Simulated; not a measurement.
# YNi2P2 (I4/mmm): notebook

Aim: see how the results for YNi2P2 move with the level of theory and the settings. Levels: RPBE+D3(BJ)+U, revPBE+U. Tasks: electron localisation function, atomic charges.

Program: an electronic-structure code. These are calculated values, not measurements. Logs are shortened: lines on timing, memory, paths and dates and some standing lists are left out, and cuts for length are marked.

## 1. The crystal as given

It takes space group I4/mmm (No. 139, tetragonal). The conventional cell has a = 3.859 Å, b = 3.859 Å, c = 9.332 Å, α = 90.00°, β = 90.00°, γ = 90.00°. Y (site symmetry 4/mmm) is surrounded by 8 P at 2.97 Å and 8 Ni at 3.03 Å. Around Ni (site symmetry -4m2) lie 4 P at 2.25 Å. Around P (site symmetry 4mm) lie 4 Ni at 2.25 Å and 1 P at 2.33 Å.

## 2. Electron localisation function, RPBE+D3(BJ)+U, collinear spin, ferrimagnetic start

The input, input.yaml:

```yaml
crystal:
  lattice:
    - [-1.9295, 1.9295, 4.666]
    - [1.9295, -1.9295, 4.666]
    - [1.9295, 1.9295, -4.666]
  atoms:
    - { symbol: "Y", position: [0.0, 0.0, 0.0] }
    - { symbol: Ni, position: [0.25, 0.75, 0.5], spin: 1.0 }
    - { symbol: Ni, position: [0.75, 0.25, 0.5], spin: -0.5 }
    - { symbol: P, position: [0.625, 0.625, 0.0] }
    - { symbol: P, position: [0.375, 0.375, 0.0] }
hamiltonian:
  xc: rpbe
  pseudopotentials: { kind: paw }
  dispersion: d3bj
  hubbard:
    sites:
      - { species: Ni, l: d, u_eff: 7.0 }
      - { species: "Y", l: d, u_eff: 4.5 }
magnetization:
  spin_polarized: true
kpoints:
  mp_grid: { grid: [10, 10, 10] }
scf:
  occupations: { method: fermi_dirac, width: 0.1 }
output:
  forces: true
  stress: true
  eigenvalues: true
  write_density: true
  write_potential: true
  elf: true
  volumetric_format: npy
```

Potentials or basis: built-in PAW.

The run is started by

```
$ dft run input.yaml --threads 2 --pin off --max-ram 5632MiB --backend cpu --events-out ev --progress --plain --runs-dir out
```

The program printed:

```text
Warning: RAYON_NUM_THREADS=2 ignored (pool sized by the plan → 2); use --threads N
Y: projections on atomic orbitals take those of the free atom [Ar 3d10] 4s2 4p6 4d1 5s2, of charge +0.00 (hamiltonian.pseudopotentials.projection_atoms); the dataset's partial waves leave at most 3.7e-6 of an orbital's norm unspanned inside its sphere
Ni: projections on atomic orbitals take those of the free atom [Ne] 3s2 3p6 3d8 4s2, of charge +0.00 (hamiltonian.pseudopotentials.projection_atoms); the dataset's partial waves leave at most 1.6e-6 of an orbital's norm unspanned inside its sphere
P: projections on atomic orbitals take those of the free atom [Ne] 3s2 3p3, of charge +0.00 (hamiltonian.pseudopotentials.projection_atoms); the dataset's partial waves leave at most 1.0e-7 of an orbital's norm unspanned inside its sphere
Engine: dft, aarch64-unknown-linux-gnu
Pseudopotentials: kind: paw
Pseudopotential: Y, paw, valence charge 11, recommended cutoff 420 eV (normal), Y.paw
Pseudopotential: Ni, paw, valence charge 18, recommended cutoff 420 eV (normal), Ni.paw
Pseudopotential: P, paw, valence charge 5, recommended cutoff 420 eV (normal), P.paw
Functional definition: RPBE
  parameter kappa = 0.804
  parameter beta = 0.06672455060314922
  exchange = rpbe_x(kappa = kappa, mu = beta*pi^2/3)
  correlation = pbe_c(beta = beta)
Crystal: 5 atoms, lattice volume = 69.486 Å³
Basis set: ecut = 420 eV, 1355 PW (Γ), exchange–correlation on 80×80×80 points (8 copies of the dense FFT grid, shifted against one another)
Bands: 36, of which v1, the nominal top of the filled ones, is band 29 counted from 1 (28 counted from 0)
Symmetry: 8 space group operations
Space group: I-4m2 (ITA 119), of the structure as read, at distance tolerance 4.1e-5 Å
Magnetic group: BNS 119.315 (UNI 975), of the structure as read, at distance tolerance 4.1e-5 Å
k-points: 102 of 1000 (time reversal used)
Non-local potential: Y, projectors of the file, l = 0: 3, l = 1: 2, l = 2: 2, l = 3: 1
Non-local potential: Ni, projectors of the file, l = 0: 3, l = 1: 2, l = 2: 3, l = 3: 1
Non-local potential: P, projectors of the file, l = 0: 2, l = 1: 2, l = 2: 2
PAW form: soft (Blöchl's): semilocal exchange-correlation on the pseudo side does not see the compensation charge
PAW frozen core: Y, regenerated for the run's functional, and the local potential with it (the file was generated under x = pbe(κ = 0.804, μ = 0.2195149727645171), c = pbe(β = 0.06672455060314922))
PAW frozen core: Ni, regenerated for the run's functional, and the local potential with it (the file was generated under x = pbe(κ = 0.804, μ = 0.2195149727645171), c = pbe(β = 0.06672455060314922))
PAW frozen core: P, regenerated for the run's functional, and the local potential with it (the file was generated under x = pbe(κ = 0.804, μ = 0.2195149727645171), c = pbe(β = 0.06672455060314922))
PAW one-centre angular grid: Y, 590 points (default); XC on 64 Gauss nodes
PAW one-centre angular grid: Ni, 590 points (default); XC on 64 Gauss nodes
PAW one-centre angular grid: P, 110 points (default); XC on 64 Gauss nodes
Initial density: superposition of atomic densities (chi_scale 0.1, normalization cell, long waves kept (reshape's long-wave potential 0.00 eV rms))
Starting moments: Σ|m| = 1.5 μB on 2 of 5 sites
[... 43 lines left out ...]
SCF converged after 21 iterations
Magnetization: 0.0000 μB (28.5000 up, 28.5000 down)
Absolute magnetization: 0.0000 μB (∫|ρ↑−ρ↓|, with the PAW one-centre terms)
Spin contamination: 0.0000 ħ² per cell (⟨S²⟩ above its minimum at these occupations)
Per-site moments (μB) at R_I (Å): [(-1.2941500870795418e-6, 1.2241359028125463), (1.2231043835038435e-6, 0.9300656170148024), (2.5383899265825835e-6, 0.9300656170148024), (3.945205094092458e-7, 0.9300656170148024), (3.945205095173939e-7, 0.9300656170148024)]
Free energy (F): -17070.572982 eV
Harris-Foulkes:  -17070.572982 eV  (|F-HF|=1.35e-10)
Internal energy: -17070.534066 eV  (E = F + TS)
E sigma→0 (E₀):  -17070.553524 eV
Entropy (-TS):   -0.038916 eV (-7.783 meV/atom)
Fermi energy:    15.610182 eV
--- Per-component energies (eV) ---
  E_band       = -645.197700
  E_kinetic    = 1034.668869
  E_local      = -9978.938102  (includes V_loc(G=0)·N_el)
  E_nonlocal   = 1410.316291
  E_hartree    = 4322.579170
  E_xc         = -473.242074
  E_vxc        = -548.321779  (∫ρ·V_xc dr)
  E_hubbard    = 8.932552  (on-site DFT+U / exact-exchange correction)
  E_vhub       = -50.634853  (the Hubbard potential's part of the band-sum identity)
  E_paw        = -7268.796936  (= ΣΔE_a)
  E_vpaw       = -1157.448012  (= ΣTr[D̂ρ^β])
  E_aug_tail   = 0.001108  (compensation charges beyond the density's cutoff)
  E_ewald      = -6113.045530
  E_disp       = -12.787709  (pairwise vdW)
  E_core_change = -0.221704  (= ΣΔE_core)
  E_smearing   = -0.038916  (= −TS)
  E_closure    = 0.000000  (closes the sum)
  Σ components = -17070.572982   (vs F -17070.572982, Δ=0.00e0)
--- Forces (eV/Å), atoms counted from 1 ---
  atom   1  Y      0.00000000     0.00000000    -0.00000000
  atom   2  Ni     0.00000000     0.00000000    -0.00000000
  atom   3  Ni    -0.00000000     0.00000000    -0.00000000
  atom   4  P     -0.00000000     0.00000000    -0.89044235
  atom   5  P      0.00000000     0.00000000     0.89044235
  max |Σ_I F_I| component: 1.11e-16 eV/Å
--- Stress (GPa, compression-positive) ---
      -18.913224       0.000000       0.000000
        0.000000     -18.913224       0.000000
       -0.000000       0.000000     -23.391421
  P = ⅓ Tr σ = -20.4060 GPa (-204.060 kbar)
--- Band table (eV; the first three rows and the last of 204) ---
  k-point 0 ↑: bands = ["-85.8187", "-85.8171", "-46.2748", "-46.2640", "-46.2225", "-46.2225", "-46.1806", "-46.1806", "-28.1779", "-8.1588", "-8.1373", "-8.1373", "1.5793", "5.3963", "8.0031", "10.1952", "10.1952", "10.7044", "11.2781", "11.7136", "11.7136", "12.3336", "12.4144", "13.1283", "13.4076", "13.4076", "13.5083", "15.2325", "15.4933", "15.4933", "18.6516", "18.7176", "19.3792", "19.5030", "19.9607", "21.0081"]
  k-point 1 ↑: bands = ["-85.8184", "-85.8163", "-46.2740", "-46.2646", "-46.2230", "-46.2183", "-46.1852", "-46.1802", "-28.1773", "-8.1584", "-8.1551", "-8.1498", "1.7399", "5.3912", "8.1426", "9.8943", "10.2454", "10.8121", "11.2036", "11.3765", "11.9538", "12.3134", "12.3706", "12.9243", "13.0095", "13.3233", "13.8934", "14.5081", "15.0037", "16.5734", "18.7567", "19.0428", "19.6911", "20.0213", "20.1103", "21.0201"]
  k-point 2 ↑: bands = ["-85.8177", "-85.8147", "-46.2720", "-46.2661", "-46.2244", "-46.2070", "-46.1970", "-46.1792", "-28.1736", "-8.2071", "-8.1838", "-8.1461", "2.1626", "5.3787", "8.4006", "9.4586", "10.3780", "10.5611", "11.0090", "11.1795", "12.1861", "12.1990", "12.3366", "12.6852", "12.7475", "13.0879", "13.9422", "14.0630", "14.5311", "18.0686", "18.7158", "18.9441", "19.7796", "19.8313", "20.8153", "20.9632"]
  k-point 101 ↓: bands = ["-85.8234", "-85.8125", "-46.2749", "-46.2659", "-46.2239", "-46.2239", "-46.1804", "-46.1804", "-28.1691", "-8.1849", "-8.1353", "-8.1353", "2.5768", "3.6150", "8.9068", "10.3989", "10.3989", "10.7181", "10.9811", "11.1285", "11.1285", "11.8605", "13.1387", "13.4380", "13.4380", "13.5083", "14.5380", "15.9823", "17.1526", "17.5225", "17.5225", "17.9649", "18.4369", "19.4319", "19.9994", "19.9994"]
Occupation matrices written to <dir>
```

rho_z.tsv:

```text
# z_ang	rho[e/angstrom^3]	rho_spin[e/angstrom^3]
# format = dft-planar-average/11
# lattice	-1.929500000	1.929500000	4.666000000
# lattice	1.929500000	-1.929500000	4.666000000
# lattice	1.929500000	1.929500000	-4.666000000
# sites	5
# site	39	0.000000000	0.000000000	0.000000000
# site	28	1.929500000	0.000000000	2.333000000
# site	28	0.000000000	1.929500000	2.333000000
# site	15	0.000000000	0.000000000	5.832500000
# site	15	0.000000000	0.000000000	3.499500000
0.000000	5.486621e-1	-1.121885e-8
0.135133	5.478037e-1	-1.377764e-8
0.270266	5.450010e-1	-2.095961e-8
0.405399	5.397011e-1	-3.145892e-8
0.540532	5.312797e-1	-4.357613e-8
0.675665	5.193057e-1	-5.565213e-8
[... 32 lines left out ...]
5.135055	5.450010e-1	-2.095961e-8
5.270188	5.478037e-1	-1.377764e-8
```

It took 3.9 min on 2 threads of Arm Neoverse V2, shared host; peak memory 2.2 GiB.

What came out:

```
Free energy            : -17070.5730 eV
Pressure               : -20.4 GPa
Largest force          : 0.890 eV/Å
Band gap on the k mesh : none (metal or under the smearing width)
Net moment             : 0.00 μB per cell
Absolute moment        : 0.00 μB per cell
```

Forces on the atoms (eV/Å):
```
Y    0.000  0.000  0.000
Ni   0.000  0.000  0.000
Ni   0.000  0.000  0.000
P    0.000  0.000 -0.890
P    0.000  0.000  0.890
```

Stress tensor (GPa, compression positive):
```
-18.91   0.00   0.00
  0.00 -18.91   0.00
  0.00   0.00 -23.39
```

Eigenvalues of the final occupation matrices:
```csv
site,spin,trace,eigenvalues
site 1,1,0.99,0.14 0.18 0.20 0.23 0.23
site 1,2,0.99,0.14 0.18 0.20 0.23 0.23
site 2,1,4.58,0.90 0.90 0.90 0.93 0.95
site 2,2,4.58,0.90 0.90 0.90 0.93 0.95
site 3,1,4.58,0.90 0.90 0.90 0.93 0.95
site 3,2,4.58,0.90 0.90 0.90 0.93 0.95
```

Caveat: the magnetic or orbital state may not be the lowest; the cell's inner coordinates are idealised or old, which leaves forces on the atoms; pairwise dispersion overbinds metals, which lowers pressure and volume; the PAW data sets come from PBE, with cores solved anew for the run's functional, which leaves a small shift of forces and pressure; the U is typed as a test and isn't derived for this compound; the starting moments weren't kept. The state reached can hang on the start; a lower one may exist.

## 3. Atomic charges, revPBE+U, collinear spin, random start

The input, input.yaml:

```yaml
crystal:
  lattice:
    - [-1.9295, 1.9295, 4.666]
    - [1.9295, -1.9295, 4.666]
    - [1.9295, 1.9295, -4.666]
  atoms:
    - { symbol: "Y", position: [0.0, 0.0, 0.0] }
    - { symbol: Ni, position: [0.25, 0.75, 0.5], spin: 1.07 }
    - { symbol: Ni, position: [0.75, 0.25, 0.5], spin: -0.51 }
    - { symbol: P, position: [0.625, 0.625, 0.0] }
    - { symbol: P, position: [0.375, 0.375, 0.0] }
hamiltonian:
  xc: revpbe
  pseudopotentials: { kind: paw }
  hubbard:
    sites:
      - { species: Ni, l: d, u_eff: 5.0 }
      - { species: "Y", l: d, u_eff: 5.3 }
magnetization:
  spin_polarized: true
kpoints:
  mp_grid: { grid: [10, 10, 10] }
scf:
  occupations: { method: gaussian, width: 0.05 }
output:
  forces: true
  stress: true
  eigenvalues: true
  bader: true
  populations: intrinsic
```

Potentials or basis: built-in PAW.

The run is started by

```
$ dft run input.yaml --threads 2 --pin off --max-ram 5632MiB --backend cpu --events-out ev --progress --plain --runs-dir out
```

Run time: 4 min. Hardware: 2 threads of Arm Neoverse V2, shared host; peak memory 2.2 GiB.

The run converged. Its results:

| Property | Result |
| --- | --- |
| Free energy | -17052.1382 eV |
| Pressure | 12.5 GPa |
| Largest force | 0.607 eV/Å |
| Band gap on the k mesh | none (metal or under the smearing width) |
| Net moment | 0.00 μB per cell |
| Absolute moment | 0.00 μB per cell |
| Bader charges | Y +1.96; Ni -0.20; P -0.78 e |

Forces in eV/Å, atoms in the order of the input:
```
Y    0.000  0.000  0.000
Ni   0.000  0.000  0.000
Ni   0.000  0.000  0.000
P    0.000  0.000 -0.607
P    0.000  0.000  0.607
```

Stress tensor (GPa, compression positive):
```
13.82  0.00  0.00
 0.00 13.82  0.00
 0.00  0.00  9.74
```

Levels at points of the mesh, in eV from the Fermi level:
Spin up:
```tsv
k point	band 25	band 26	band 27	band 28	band 29	band 30	band 31	band 32	band 33	band 34
(0.00, 0.00, 0.00)	-2.12	-2.12	-1.78	-0.33	-0.12	-0.12	2.94	3.11	3.52	3.74
(0.00, 0.00, -0.50)	-2.64	-2.62	-2.26	-1.52	-1.31	0.92	3.52	3.57	4.46	4.80
(0.00, -0.50, 0.00)	-3.10	-2.26	-1.34	-0.13	0.86	0.91	2.59	2.65	2.94	4.20
(-0.50, -0.50, -0.50)	-2.04	-1.78	-1.15	0.43	1.42	1.89	1.89	2.24	2.89	3.86
```
Spin down:
| k point | band 26 | band 27 | band 28 | band 29 | band 30 | band 31 | band 32 | band 33 |
| --- | --- | --- | --- | --- | --- | --- | --- | --- |
| (0.00, 0.00, 0.00) | -2.12 | -1.78 | -0.33 | -0.12 | -0.12 | 2.94 | 3.11 | 3.52 |
| (0.00, 0.00, -0.50) | -2.62 | -2.26 | -1.52 | -1.31 | 0.92 | 3.52 | 3.57 | 4.46 |
| (0.00, -0.50, 0.00) | -2.26 | -1.34 | -0.13 | 0.86 | 0.91 | 2.59 | 2.65 | 2.94 |
| (-0.50, -0.50, -0.50) | -1.78 | -1.15 | 0.43 | 1.42 | 1.89 | 1.89 | 2.24 | 2.89 |

Eigenvalues of the final occupation matrices:
| site | spin | trace | eigenvalues |
| --- | --- | --- | --- |
| site 1 | 1 | 0.97 | 0.14 0.17 0.19 0.23 0.23 |
| site 1 | 2 | 0.97 | 0.14 0.17 0.19 0.23 0.23 |
| site 2 | 1 | 4.55 | 0.89 0.90 0.90 0.92 0.95 |
| site 2 | 2 | 4.55 | 0.89 0.90 0.90 0.92 0.95 |
| site 3 | 1 | 4.55 | 0.89 0.90 0.90 0.92 0.95 |
| site 3 | 2 | 4.55 | 0.89 0.90 0.90 0.92 0.95 |

Caveat: the magnetic or orbital state may not be the lowest; the cell's inner coordinates are idealised or old, which leaves forces on the atoms; the PAW data sets come from PBE, with cores solved anew for the run's functional, which leaves a small shift of forces and pressure; the U is typed as a test and isn't derived for this compound; the starting moments weren't kept. The state reached can hang on the start; a lower one may exist.
